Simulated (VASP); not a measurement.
A run of VASP 6.6.1 is set up as follows.

Contents of INCAR:

```
SYSTEM = MgSe
PREC = Accurate ; ENCUT = 520
EDIFF = 1E-6 ; ISMEAR = 0
SIGMA = 0.05 ; LREAL = .FALSE.
LASPH = .TRUE. ; NELM = 60
ALGO = Normal ; ISIF = 2
LWAVE = .FALSE. ; LCHARG = .FALSE.
METAGGA = R2SCAN ; LMIXTAU = .TRUE.
IBRION = 2 ; NSW = 60
EDIFFG = -0.005
```

The input KPOINTS:

```
regular mesh
0
G
  8 8 8
  0 0 0
```

The input POSCAR:

```
MgSe
1.0
    0.0000000000      2.9689276942      2.9689276942
    2.9689276942      0.0000000000      2.9689276942
    2.9689276942      2.9689276942      0.0000000000
Se Mg
1 1
Direct
    0.7460790000      0.7428330000      0.7584790000
    0.0007370000      0.0287500000      0.0036140000
```

Potentials or basis: VASP PAW PBE potentials, release 64 (Se, Mg).

Launch:

```console
$ cat potpaw_PBE.64/Se/POTCAR potpaw_PBE.64/Mg/POTCAR > POTCAR
$ mpirun -np 1 vasp_std > vasp.out
```

Task: Estimate the band gap on the k mesh.

Result: 3.34 eV, direct.

Task: Predict the energy gained by relaxing.

Result: 29.9 meV/atom.

The path:
```
step  energy change (eV)  largest force (eV/Å)  pressure (GPa)
   1              0.0000                0.8189            0.42
   2             -0.0453                0.3678            0.14
   3             -0.0566                0.1785            0.06
   4             -0.0566                0.1777            0.06
   5             -0.0592                0.0777            0.04
   6             -0.0597                0.0278            0.03
   7             -0.0597                0.0279            0.03
   8             -0.0598                0.0083            0.03
   9             -0.0598                0.0036            0.03
```

Caveat: the PAW data sets were made with another functional, which shifts forces and pressure a little.

The r2SCAN relaxation behind this (2 atoms in its input) took 9.5 min of wall time on one MPI rank of Intel Xeon 6975P-C (Granite Rapids). The host was shared with other jobs.
